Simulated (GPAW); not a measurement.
# ZrN (Fm-3m) in GPAW: a series of runs, part 2 of 2

GPAW 26.7.0.

### 3 Fermi surface, C09-vdW

run.py

```python
import json
import numpy as np
from ase import Atoms
from ase.dft.bandgap import bandgap
from ase.io import write
from gpaw import GPAW, PW

atoms = Atoms(['Zr', 'N'],
              cell=[[0.0, 2.3, 2.3],
                    [2.3, 0.0, 2.3],
                    [2.3, 2.3, 0.0]],
              scaled_positions=[[0.5, 0.5, 0.5],
                                [0.0, 0.0, 0.0]],
              pbc=True)

calc = GPAW(mode=PW(800),
            xc={'name': 'C09-vdW', 'backend': 'libvdwxc'},
            kpts={'size': (10, 10, 10), 'gamma': True},
            occupations={'name': 'fermi-dirac', 'width': 0.05},
            nbands=19,
            convergence={'density': 1e-05, 'energy': 1e-05},
            maxiter=150,
            txt='gpaw.txt')
atoms.calc = calc
energy = atoms.get_potential_energy()
forces = atoms.get_forces()
calc.write('gs.gpw')
write('result.traj', atoms)
print(f'Energy: {energy:.6f} eV')
print('Forces (eV/A):')
print(forces.round(4))
print('Fermi level:', round(calc.get_fermi_level(), 4), 'eV')
print(f'Gap: {bandgap(calc)[0]:.4f} eV, direct: {bandgap(calc, direct=True)[0]:.4f} eV')

size = (16, 16, 16)
dense = calc.fixed_density(kpts={'size': size, 'gamma': True}, update_fermi_level=True,
                           convergence={'bands': 'CBM+2.0', 'eigenstates': 1e-7}, txt='dense.txt')
ef = dense.get_fermi_level()
index = np.round(dense.get_bz_k_points() * size).astype(int) % size
recip = 2 * np.pi * atoms.cell.reciprocal()
sheets = []
for s, e_kn in enumerate(dense.eigenvalues()):
    for n in range(e_kn.shape[1] - 2):
        if e_kn[:, n].min() < ef < e_kn[:, n].max():
            e = np.empty(size)
            e[tuple(index.T)] = e_kn[dense.get_bz_to_ibz_map(), n] - ef
            de = np.array([(np.roll(e, -1, c) - np.roll(e, 1, c)) * size[c] / 2 for c in range(3)])
            v = np.linalg.norm(np.einsum('vc,cxyz->vxyz', np.linalg.inv(recip), de), axis=0)
            w = np.exp(-(e / 0.1)**2) / (0.1 * np.pi**0.5)
            sheets.append({'spin': s, 'band': n, 'filled': (e < 0).mean(), 'dos': w.mean(), 'bottom': e.min(), 'top': e.max(),
                           'velocity': (w * v).sum() / w.sum() * 1.519267e5, 'slice': e[:, :, 0].round(3).tolist()})
            print(f'spin {s} band {n}: filled share {sheets[-1]["filled"]:.3f}, from {e.min():.3f} to {e.max():.3f} eV,',
                  f'{w.mean():.3f} states/eV, mean velocity {sheets[-1]["velocity"]:.3e} m/s')
print('Fermi level on the dense mesh:', round(ef, 4), 'eV,', len(sheets), 'sheets')
json.dump({'ef': ef, 'sheets': sheets}, open('fermi.json', 'w'))
```

Potentials or basis: GPAW PAW data sets (gpaw-data 1.2.1), pw.

Started as:

```console
$ OMP_NUM_THREADS=1 python run.py
```

gpaw.txt:

```text
__  _  _
 | _ |_)|_||  |
 |__||  | ||/\| - 26.7.0

Input parameters:
  mode=PW(ecut=800.0),
  convergence={'density': 1e-05, 'energy': 1e-05},
  kpts=MonkhorstPack(size=(10, 10, 10), gamma=True),
  maxiter=150,
  nbands=19,
  occupations=Occupations(name='fermi-dirac', width=0.05),
  xc=XC(name='C09-vdW', backend='libvdwxc')

Diagonalizing LCAO Hamiltonian
Converting LCAO to pw mode

              Zr

       N

Atoms  # Å, Bohr magnetons
|   | symbol |        x |        y |        z |    initial magnetic moments |
|---|--------|----------|----------|----------|-----------------------------|
| 0 |     Zr | 2.300000 | 2.300000 | 2.300000 | ( 0.0000,  0.0000,  0.0000) |
| 1 |      N | 0.000000 | 0.000000 | 0.000000 | ( 0.0000,  0.0000,  0.0000) |

Unit cell  # Å
| periodic |        x |        y |        z |  lengths |    angles |
|----------|----------|----------|----------|----------|-----------|
|      yes | 0.000000 | 2.300000 | 2.300000 | 3.252691 | 60.000000 |
[... 197 lines left out ...]
|iter:   3| |   21.412070 | -1.22 | -0.96 |
|iter:   4| |   21.416492 | -2.86 | -1.62 |
|iter:   5| |   21.413601 | -3.18 | -1.81 |
|iter:   6| |   21.413918 | -4.61 | -2.86 |
|iter:   7| |   21.413906 | -6.25 | -3.44 |
|iter:   8| |   21.413906c| -7.05 | -3.94 |
|iter:   9| |   21.413905c| -7.68c| -4.82 |
|iter:  10| |   21.413905c| -8.62c| -5.66c|

Converged in 10 steps
Energy contributions relative to reference atoms: (reference = -99375.292739)

Energy contributions:
  Kinetic:          15.119156
  Coulomb:         -17.111703
  Zero:              0.342831
  External:          0.000000
  Xc:               23.066792
  Entropy:          -0.006341
  Spinorbit:         0.000000
  ----------------------------
  Free energy:      21.410735
  Extrapolated:     21.413905

dipole moment: (-11.419924, -11.419924, -11.419924)  # |e|*Ang

Fermi level: 12.689
Eigenvalues  # (at kpt = [0.000, 0.000, 0.000])
| band index |      eig [eV] | occ [0-2] |
|------------|---------------|-----------|
|          0 |       -36.906 |     2.000 |
|        ... |               |           |
|          3 |       -14.598 |     2.000 |
|          4 |        -3.483 |     2.000 |
|          5 |        10.015 |     2.000 |
|          6 |        10.015 |     2.000 |
|          7 |        10.015 |     2.000 |
|          8 |        12.257 |     2.000 |
[... 8 lines left out ...]
|         17 |        34.895 |     0.000 |
|         18 |        37.243 |     0.000 |

No gap
No difference between direct/indirect transitions

Forces  # eV/Ang
|        x |        y |        z |
|----------|----------|----------|
|  0.00000 | -0.00000 | -0.00000 |  # Zr   0
| -0.00000 |  0.00000 | -0.00000 |  # N    1

# Writing to gs.gpw (mode='')
```

dense.txt:

```text
Diagonalizing LCAO Hamiltonian
Converting LCAO to pw mode
convergence criteria:
- Maximum integral of absolute [eigenst]ate change: 1e-07 eV^2 / valence electron
maximum number of iterations: 150

SCF iterations
|iter     | |      energy | eigst |  dens |
|---------|-|-------------|-------|-------|
|iter:   1| |             | +0.33 |       |
|iter:   2| |             | -2.00 |       |
|iter:   3| |             | -3.47 |       |
|iter:   4| |             | -5.43 |       |
|iter:   5| |             | -6.79 |       |
|iter:   6| |             | -7.99c|       |
SCF steps: 6
  __  _  _
 | _ |_)|_||  |
 |__||  | ||/\| - 26.7.0

Input parameters:
  mode=PW(ecut=800.0),
  convergence={'bands': 'CBM+2.0', 'eigenstates': 1e-07},
  gpts=array([24, 24, 24]),
  kpts=MonkhorstPack(size=(16, 16, 16), gamma=True),
  maxiter=150,
  nbands=19,
  occupations=Occupations(name='fermi-dirac', width=0.05),
  xc=XC(name='C09-vdW', backend='libvdwxc')
```

What came out:

- Free energy: 21.4107 eV
- Band gap on the k mesh: none (metal or under the smearing width)

Levels at points of the mesh, in eV from the Fermi level:
```tsv
k point	band 6	band 7	band 8	band 9	band 10	band 11	band 12	band 13
(0.00, 0.00, 0.00)	-2.67	-2.67	-2.67	-0.43	-0.43	-0.43	1.54	1.54
(0.50, 0.50, 0.00)	-4.61	-3.46	-3.19	-3.19	3.29	4.41	4.41	4.86
(0.50, 0.50, 0.50)	-7.64	-5.65	-5.65	2.93	2.99	2.99	4.69	7.56
```

Caveat: the PAW data sets were made with another functional, which shifts forces and pressure a little.

### 4 Elastic constants, PBEsol+D4, 12.17 Å³/atom

run.py

```python
import json
import numpy as np
import spglib
from ase.calculators.mixing import SumCalculator
from ase.constraints import FixSymmetry
from ase.filters import FrechetCellFilter
from ase.io import read, write
from ase.optimize import BFGS
from ase.stress import full_3x3_to_voigt_6_stress, voigt_6_to_full_3x3_strain, voigt_6_to_full_3x3_stress
from ase.units import GPa
from dftd4.ase import DFTD4
from gpaw import GPAW, PW, setup_paths

setup_paths.insert(0, '.')

atoms = read('ZrN.xyz')

calc = GPAW(mode=PW(800),
            xc='PBEsol',
            kpts={'size': (10, 10, 10), 'gamma': True},
            occupations={'name': 'fermi-dirac', 'width': 0.05},
            nbands=19,
            convergence={'density': 1e-06, 'eigenstates': 1e-09},
            maxiter=150,
            txt='gpaw.txt')
atoms.calc = SumCalculator([calc, DFTD4(method='pbesol')])
atoms.set_constraint(FixSymmetry(atoms))
BFGS(FrechetCellFilter(atoms), trajectory='relax.traj', logfile='-').run(fmax=0.005, steps=40)
atoms.set_constraint()
energy = atoms.get_potential_energy()
forces = atoms.get_forces()
stress = atoms.get_stress()
calc.write('gs.gpw')
write('result.traj', atoms)
print('Cell:', atoms.cell.cellpar().round(4))
print(atoms.get_scaled_positions().round(5))

gpts = tuple(int(n) for n in calc.get_number_of_grid_points())
cell = atoms.cell[:].T
dataset = spglib.get_symmetry((atoms.cell[:], atoms.get_scaled_positions(), atoms.numbers), symprec=1e-4)
rotations = [cell @ w @ np.linalg.inv(cell) for w in dataset['rotations']]
strains, clamped, relaxed = [], [], []
for v in [0, 3]:
    for e in (-0.005, 0.005):
        voigt = np.zeros(6)
        voigt[v] = e
        F = voigt_6_to_full_3x3_strain(voigt)
        a = atoms.copy()
        a.set_cell(atoms.cell[:] @ F, scale_atoms=True)
        c = GPAW(mode=PW(800),
                 xc='PBEsol',
                 kpts={'size': (10, 10, 10), 'gamma': True},
                 occupations={'name': 'fermi-dirac', 'width': 0.05},
                 nbands=19,
                 convergence={'density': 1e-06, 'eigenstates': 1e-09},
                 maxiter=150,
                 gpts=gpts,
                 txt=f'strain-{v}{e:+.3f}.txt')
        a.calc = SumCalculator([c, DFTD4(method='pbesol')])
        s0 = s1 = a.get_stress() - stress
        BFGS(a, logfile=None).run(fmax=0.003, steps=25)
        s1 = a.get_stress() - stress
        print(v, e, 'clamped', (s0 / GPa).round(3), 'relaxed', (s1 / GPa).round(3), flush=True)
        for R in rotations:  # images under the point group
            eps = R @ (F - np.eye(3)) @ R.T
            strains.append(full_3x3_to_voigt_6_stress(eps) * [1, 1, 1, 2, 2, 2])
            for s, rows in ((s0, clamped), (s1, relaxed)):
                rows.append(full_3x3_to_voigt_6_stress(R @ voigt_6_to_full_3x3_stress(s) @ R.T))

C0, C = (np.linalg.lstsq(np.array(strains), np.array(s), rcond=None)[0].T / GPa for s in (clamped, relaxed))
print('Clamped-ion Cij (GPa):')
print(C0.round(1))
print('Relaxed-ion Cij (GPa):')
print(C.round(1))
json.dump({'clamped': C0.tolist(), 'relaxed': C.tolist()}, open('elastic.json', 'w'))
```

ZrN.xyz

```xyz
2
Lattice="0.0000000000 2.3000000000 2.3000000000 2.3000000000 0.0000000000 2.3000000000 2.3000000000 2.3000000000 0.0000000000" Properties=species:S:1:pos:R:3 pbc="T T T"
Zr     2.3000000000      2.3000000000      2.3000000000
N      0.0000000000      0.0000000000      0.0000000000
```

Potentials or basis: PAW data sets generated in the run's folder for this functional, pw.

Started as:

```console
$ gpaw-setup -f PBEsol N Zr
$ OMP_NUM_THREADS=1 python run.py
```

Results (log left out):

```yaml
Free_energy: -20.8807 eV
Relaxed_volume: 11.59 Å³/atom
Relaxed_cell: a = 3.200 Å, b = 3.200 Å, c = 3.200 Å, α = 60.00°, β = 60.00°, γ = 60.00°
Space_group_after_relaxing_to_0.05_Å: Fm-3m (No. 225)
Pressure_after_relaxing: 0.0 GPa
Band_gap_on_the_k_mesh: none (metal or under the smearing width)
Elastic_constants_C11_C12_C44: 586, 121, 124 GPa
Voigt_bulk_modulus: 276 GPa
Bulk_modulus_Hill: 276 GPa
Shear_modulus_Hill: 160 GPa
Young's_modulus: 403 GPa
Poisson's_ratio_from_the_elastic_constants: 0.26
Dispersion_energy_per_atom: -0.170 eV
```

Caveat: the density grid can change from cell to cell, which puts small steps into energies and stress; elastic constants of metals need much finer meshes, so these are rough; pairwise dispersion overbinds metals, which lowers pressure and volume.
